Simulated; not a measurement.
# TiSi and the effect of the pressure

The cell as given:

Symmetry: Amm2, No. 38, orthorhombic system. The conventional cell has a = 3.799 Å, b = 3.613 Å, c = 4.279 Å, α = 90.00°, β = 90.00°, γ = 90.00°. Ti (site symmetry mm2) is surrounded by 8 Si at 2.62 to 2.90 Å and 4 Ti at 2.80 Å. Si (site symmetry mm2) has 8 Ti at 2.62 to 2.90 Å and 4 Si at 2.80 Å as nearest neighbours.

The cell comes from a database or a generator and needn't be the stable form of this composition.

Kept alike: task relaxation of cell and atoms; functional PBEsol; k mesh 7 × 10 × 10; occupations fermi-dirac, width 0.05 eV; no spin polarisation. Program: an electronic-structure code, all-electron LAPW, scalar-relativistic. The mesh is that of the run's cell of 2 atoms. No spin-orbit coupling.

| pressure, P (GPa) | volume (Å³/atom) | first edge of the run's cell (Å) | third edge of the run's cell (Å) |
| --- | --- | --- | --- |
| 0 | 14.131 | 3.802 | 2.741 |
| 5 | 13.649 | 3.778 | 2.699 |
| 10 | 13.263 | 3.752 | 2.669 |
| 20 | 12.633 | 3.706 | 2.620 |

The relaxations keep at least the cell's symmetry (Amm2). Runs of this series that gave no sound value for these columns are left out. The runs follow the start's structure, whether or not it is the stable one at these pressures. P is the pressure aimed at, which the runs meet within some hundredths to tenths of a GPa.

Q: What does the pressure change here?

A: The volume falls from 14.131 to 12.633 Å³/atom between 0 and 20 GPa. The volume falls ever more slowly, since the solid stiffens under load. At the pressures aimed at, which the runs meet within some tenths of a GPa, the step from 0 to 5 GPa gives a mean bulk modulus near 144 GPa, the last step 206 GPa. The first edge of the run's cell falls from 3.802 to 3.706 Å between 0 and 20 GPa. The third edge of the run's cell falls from 2.741 to 2.620 Å between 0 and 20 GPa.

Run times: 4 timed runs behind this (PBEsol cell relaxation; inputs of 2 atoms) took 3.2 to 3.3 min of wall time each, on one thread of Intel Xeon at 2.5 GHz (Skylake/Cascade Lake). Launch command: `dft run input.yaml --threads 1 --pin off --max-ram 3072MiB --backend cpu --events-out ev --progress --plain --runs-dir out`. The hosts were shared, so the times are rough. The program was a development build.
